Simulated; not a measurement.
# TePtSe (P3m1) in the unnamed code: notebook, part 2 of 2

The unnamed code. Earlier steps stand in the parts before.

## Step 3: Relaxation of cell and atoms, PBEsol

Contents of input.yaml:

```yaml
crystal:
  lattice:
    - [3.9076674072, 0.0, 0.0]
    - [-1.9538337036, 3.3841392442, 0.0]
    - [0.0, 0.0, 5.34241448]
  atoms:
    - { symbol: Pt, position: [0.3333333333, 0.6666666667, 0.99248566] }
    - { symbol: Te, position: [0.0, 0.0, 0.25261467] }
    - { symbol: Se, position: [0.6666666667, 0.3333333333, 0.75489867] }
hamiltonian:
  xc: pbesol
  pseudopotentials: { kind: paw, source: jth, xc_functional: pbe }
kpoints:
  mp_grid: { grid: [8, 8, 5] }
scf:
  occupations: { method: fermi_dirac, width: 0.05 }
output:
  forces: true
  stress: true
  eigenvalues: true
relax:
  f_tol: 0.01
  max_steps: 40
  cell: { stress_tol: 0.05 }
```

Potentials or basis: JTH PAW.

Started as:

```bash
dft run input.yaml --threads 2 --pin off --max-ram 5632MiB --backend cpu --events-out ev --progress --plain --runs-dir out
```

Standard output:

```text
Warning: the checks of this Pt dataset prove no rule for summing its radial tables, as where they were carried onto another mesh than they were made on, and Gregory's rule is taken, under which a leading mesh point left out moves its sums only by what lay on the interval it spanned. That does not make them correct, and they differ from Quantum ESPRESSO's on this file; a re-export a fraction of a mesh step off can move them. hamiltonian.pseudopotentials.radial_quadrature: simpson_from_first_knot sums it by `pw.x`'s rule; on a PAW file no value gives `pw.x`'s numbers. What more to know: hamiltonian.pseudopotentials.radial_quadrature, in the input reference
Warning: the checks of this Te dataset prove no rule for summing its radial tables, as where they were carried onto another mesh than they were made on, and Gregory's rule is taken, under which a leading mesh point left out moves its sums only by what lay on the interval it spanned. That does not make them correct, and they differ from Quantum ESPRESSO's on this file; a re-export a fraction of a mesh step off can move them. hamiltonian.pseudopotentials.radial_quadrature: simpson_from_first_knot sums it by `pw.x`'s rule; on a PAW file no value gives `pw.x`'s numbers. What more to know: hamiltonian.pseudopotentials.radial_quadrature, in the input reference
Warning: the checks of this Se dataset prove no rule for summing its radial tables, as where they were carried onto another mesh than they were made on, and Gregory's rule is taken, under which a leading mesh point left out moves its sums only by what lay on the interval it spanned. That does not make them correct, and they differ from Quantum ESPRESSO's on this file; a re-export a fraction of a mesh step off can move them. hamiltonian.pseudopotentials.radial_quadrature: simpson_from_first_knot sums it by `pw.x`'s rule; on a PAW file no value gives `pw.x`'s numbers. What more to know: hamiltonian.pseudopotentials.radial_quadrature, in the input reference
Warning: RAYON_NUM_THREADS=2 ignored (pool sized by the plan → 2); use --threads N
Engine: dft, x86_64-unknown-linux-gnu
Pseudopotentials: kind: paw
Pseudopotential: Pt, paw, valence charge 10, recommended cutoff 750 eV (normal), Pt.paw
Pseudopotential: Te, paw, valence charge 6, recommended cutoff 540 eV (normal), Te.paw
Pseudopotential: Se, paw, valence charge 6, recommended cutoff 270 eV (normal), Se.paw
Functional definition: PBEsol
  exchange = pbesol_x
  correlation = pbesol_c
Crystal: 3 atoms, lattice volume = 70.649 Å³
Basis set: ecut = 750 eV, 3281 PW (Γ), exchange–correlation on 90×90×120 points (8 copies of the dense FFT grid, shifted against one another)
Bands: 15, of which v1, the nominal top of the filled ones, is band 11 counted from 1 (10 counted from 0)
Symmetry: 6 space group operations
Space group: P3m1 (ITA 156), of the structure as read, at distance tolerance 4.1e-5 Å
k-points: 40 of 320 (time reversal used)
Non-local potential: Pt, projectors of the file, l = 0: 2, l = 1: 2, l = 2: 2
Non-local potential: Te, projectors of the file, l = 0: 2, l = 1: 2
Non-local potential: Se, projectors of the file, l = 0: 2, l = 1: 2
PAW form: soft (Blöchl's): semilocal exchange-correlation on the pseudo side does not see the compensation charge
PAW one-centre angular grid: Pt, 590 points (default); XC on 64 Gauss nodes
PAW one-centre angular grid: Te, 110 points (default); XC on 64 Gauss nodes
PAW one-centre angular grid: Se, 110 points (default); XC on 106 of its mesh's 908 points in the sphere
Initial density: superposition of atomic densities (chi_scale 0.1, normalization cell, long waves kept (reshape's long-wave potential 0.02 eV rms))
Initial wavefunctions: pseudopotential atomic-orbital guess
Functional: x = pbesol(κ = 0.804, μ = 0.12345679012345678), c = pbesol(β = 0.046)
SCF iter   1: F=—  HF=-17417.435662 eV  |F-HF|=—  |Δ(HF+E_count)|=         —  Δρ=5.42e-2  dr2=2.18e0  ethr=3.10e-3  ⟨swp⟩=12.1  Hψ=5967  notcnv=0
preconditioner: auto → Kerker (q_TF=auto, 2.246 Å⁻¹)  [metal: Δε(μ)=0.077 eV  Ē_g=8.410 eV  σ=0.050 eV  W_gap=0.37  n_scr=20 (ndim 8)  ℏωp=20.7 eV  f_vac=0.001  D(μ)=0.55/eV (n_scr^D=2)]
SCF iter   2: F=—  HF=-17417.065435 eV  |F-HF|=—  |Δ(HF+E_count)|=   3.70e-1  Δρ=2.46e-2  dr2=4.24e-1  ethr=3.10e-3  ⟨swp⟩=3.8  Hψ=1396  notcnv=0
preconditioner: auto → Resta (q_TF=auto, 2.246 Å⁻¹)  ε∞=7.0  [insulator: Δε(μ)=0.189 eV  Ē_g=8.433 eV  σ=0.050 eV  W_gap=0.62  n_scr=20 (ndim 8)  ℏωp=20.7 eV  f_vac=0.001  D(μ)=0.78/eV (n_scr^D=2)  ε∞_Penn≈7.0]
SCF iter   3: F=—  HF=-17416.956966 eV  |F-HF|=—  |Δ(HF+E_count)|=   1.08e-1  Δρ=5.51e-3  dr2=2.35e-2  ethr=1.93e-3  ⟨swp⟩=1.9  Hψ=682  notcnv=0
SCF iter   4: F=—  HF=-17416.951104 eV  |F-HF|=—  |Δ(HF+E_count)|=   5.86e-3  Δρ=1.04e-3  dr2=6.73e-4  ethr=1.07e-4  ⟨swp⟩=2.7  Hψ=1133  notcnv=0
SCF iter   5: F=—  HF=-17416.951617 eV  |F-HF|=—  |Δ(HF+E_count)|=   5.13e-4  Δρ=2.87e-4  dr2=6.60e-5  ethr=3.06e-6  ⟨swp⟩=3.3  Hψ=1491  notcnv=0
SCF iter   6: F=—  HF=-17416.951624 eV  |F-HF|=—  |Δ(HF+E_count)|=   6.92e-6  Δρ=5.60e-5  dr2=2.54e-6  ethr=3.00e-7  ⟨swp⟩=2.1  Hψ=1017  notcnv=0
SCF iter   7: F=—  HF=-17416.951624 eV  |F-HF|=—  |Δ(HF+E_count)|=   5.30e-7  Δρ=1.88e-5  dr2=2.25e-7  ethr=1.16e-8  ⟨swp⟩=2.3  Hψ=1050  notcnv=0
SCF iter   8: F=-17416.951624 eV  HF=-17416.951624 eV  |F-HF|=3.67e-9  |Δ(HF+E_count)|=   5.22e-8  Δρ=4.39e-6  dr2=7.37e-9  ethr=4.55e-10  ⟨swp⟩=9.1  Hψ=4072  notcnv=0
[... 84 lines left out ...]
SCF iter   6: F=-17417.014183 eV  HF=-17417.014183 eV  |F-HF|=3.64e-12  |Δ(HF+E_count)|=  3.64e-12  Δρ=1.75e-8  dr2=2.43e-13  ethr=1.00e-12  ⟨swp⟩=9.8  Hψ=4781  notcnv=0
SCF 7 converged in 6 iterations: F = -17417.014183 eV  dr2 = 2.43e-13
relax step   7: F+E_penalty+E_count = -17417.01418279 eV  Δ(F+E_penalty+E_count) = +2.742e-4 eV  max|allowed force component| = 2.012e-3 eV/Å  Δτ_max = 0.0000 Å  P = +0.007 GPa  Ω = 65.680 Å³  stress off target by 9.85e-3 GPa  SCF on the basis re-selected at this cell (its energy is not comparable with the rows above)  (6 SCF iters)
basis re-selected at this cell: Δ(F+E_penalty+E_count) = +2.742e-4 eV, ΔP = -0.003 GPa vs the last step (what re-selecting the basis moved, of the pressure what is left beyond the Pulay correction that the steps carried, after the strain that the cell walked since its last selection, with what the two solves' SCF thresholds leave and, on support functions, any second-order correction that the steps lacked; it is no measure of the basis error at this ecutwfc). The dense FFT grid was sized anew with the basis: this SCF ran on 45×45×54 points, the steps before it on 45×45×60, so part of this shift can come from that change (see relax.cell in the input reference). This SCF's stress stands 9.85e-3 GPa from its target on what of the cell is left free (relax.cell.stress_tol is 5.00e-2 GPa) and its largest allowed force component is 2.01e-3 eV/Å (relax.f_tol is 1.00e-2 eV/Å): within both
SCF converged after 6 iterations
Free energy (F): -17417.014183 eV
Harris-Foulkes:  -17417.014183 eV  (|F-HF|=3.64e-12)
Internal energy: -17417.004309 eV  (E = F + TS)
E sigma→0 (E₀):  -17417.009246 eV
Entropy (-TS):   -0.009874 eV (-3.291 meV/atom)
Fermi energy:    10.229893 eV
--- Per-component energies (eV) ---
  E_band       = 102.079233
  E_kinetic    = 372.613889
  E_local      = -392.008474  (includes V_loc(G=0)·N_el)
  E_nonlocal   = 129.337445
  E_hartree    = 198.454885
  E_xc         = -358.769941
  E_vxc        = -271.623079  (∫ρ·V_xc dr)
  E_paw        = -16191.939488  (= ΣΔE_a)
  E_vpaw       = -133.150347  (= ΣTr[D̂ρ^β])
  E_aug_tail   = 0.000033  (compensation charges beyond the density's cutoff)
  E_ewald      = -1174.692658
  E_smearing   = -0.009874  (= −TS)
  E_closure    = -0.000000  (closes the sum)
  Σ components = -17417.014183   (vs F -17417.014183, Δ=0.00e0)
--- Forces (eV/Å), atoms counted from 1 ---
  atom   1  Pt    -0.00000000     0.00000000    -0.00061845
  atom   2  Te    -0.00000000    -0.00000000     0.00201261
  atom   3  Se     0.00000000     0.00000000    -0.00139304
  max |Σ_I F_I| component: 1.12e-6 eV/Å
--- Stress (GPa, compression-positive) ---
        0.009855       0.000000       0.000000
        0.000000       0.009855       0.000000
        0.000000       0.000000       0.000960
  P = ⅓ Tr σ = 0.0069 GPa (0.069 kbar)
--- Band table (eV; the first three rows and the last of 40) ---
  k-point 0: bands = ["-4.8202", "-1.2338", "3.3011", "4.2931", "4.2931", "6.5143", "6.5143", "7.7000", "9.4464", "9.4464", "11.1848", "11.1848", "11.4287", "12.8131", "14.5734"]
  k-point 1: bands = ["-4.6427", "-1.7626", "4.0044", "4.3299", "4.3299", "6.4910", "6.4910", "7.6953", "9.1338", "9.1338", "10.3449", "11.6621", "11.6621", "13.4188", "15.3261"]
  k-point 2: bands = ["-4.2142", "-2.6303", "4.3916", "4.3916", "5.2963", "6.4598", "6.4598", "7.5780", "8.7497", "8.7497", "8.9368", "12.4184", "12.4184", "14.5642", "16.0990"]
  k-point 39: bands = ["-3.3280", "-1.6199", "3.5490", "4.0175", "4.6567", "5.5888", "6.2087", "6.5088", "6.9056", "7.6232", "7.9115", "11.9018", "12.7088", "15.5589", "16.8415"]
--- Relaxed structure (6 steps of the walk, 6 accepted, 1 SCFs on fresh bases) ---
  F+E_penalty+E_count = -17417.01418279 eV   max|allowed force component| = 2.012e-3 eV/Å   (the final SCF, on the basis selected at the relaxed cell)
  cell:  # Å, volume = 65.6799 Å³
    - [3.920545891090307, -9.531992881125432e-19, -1.1052413158114648e-17]
    - [-1.9602729455451535, 3.3952923383869056, 5.526206579057351e-18]
    - [-1.5110439538904162e-17, 3.726244518562282e-32, 4.934106260739121]
  atoms:
    - { symbol: Pt, position: [0.33333333333333326, 0.6666666666666665, 0.9887875826107422] }
    - { symbol: Te, position: [1.0109673587051175e-18, -4.403670826097248e-33, 0.2725961739096596] }
    - { symbol: Se, position: [0.6666666666666666, 0.33333333333333326, 0.7386152434795986] }
```

Run time: 77 s. Hardware: 2 threads of Intel Xeon at 2.50GHz (Skylake/Cascade Lake), shared host; peak memory 0.55 GiB.

Results:

```
Free energy                            : -17417.0142 eV
Relaxed volume                         : 21.89 Å³/atom
Relaxed cell                           : a = 3.921 Å, b = 3.921 Å, c = 4.934 Å, α = 90.00°, β = 90.00°, γ = 120.00°
Space group after relaxing (to 0.05 Å) : P3m1 (No. 156)
Energy gained by relaxing              : 20.9 meV/atom
Ionic steps                            : 7
Pressure after relaxing                : 0.0 GPa
Band gap on the k mesh                 : none (metal or under the smearing width)
```

Forces on the atoms (eV/Å):
```
Pt   0.000  0.000 -0.001
Te   0.000  0.000  0.002
Se   0.000  0.000 -0.001
```

Step by step:
| step | energy change (eV) | largest force (eV/Å) | volume (Å³) |
| --- | --- | --- | --- |
| 1 | 0.0000 | 0.3064 | 70.65 |
| 2 | -0.0332 | 0.3317 | 65.31 |
| 3 | -0.0585 | 0.1537 | 66.08 |
| 4 | -0.0624 | 0.0402 | 65.36 |
| 5 | -0.0628 | 0.0036 | 65.77 |
| 6 | -0.0628 | 0.0020 | 65.68 |
| 7 | -0.0626 | 0.0020 | 65.68 |

Final structure:
```
CELL_PARAMETERS angstrom
3.92055 0.00000 0.00000
-1.96027 3.39529 0.00000
0.00000 0.00000 4.93411
ATOMIC_POSITIONS crystal
Pt 0.33333 0.66667 0.98879
Te 0.00000 0.00000 0.27260
Se 0.66667 0.33333 0.73862
```

Caveat: the plane-wave basis is chosen anew once the cell has moved, so the energies of steps on either side of that aren't comparable. The run has no spin-orbit coupling, so splittings on Pt, Te are missing.
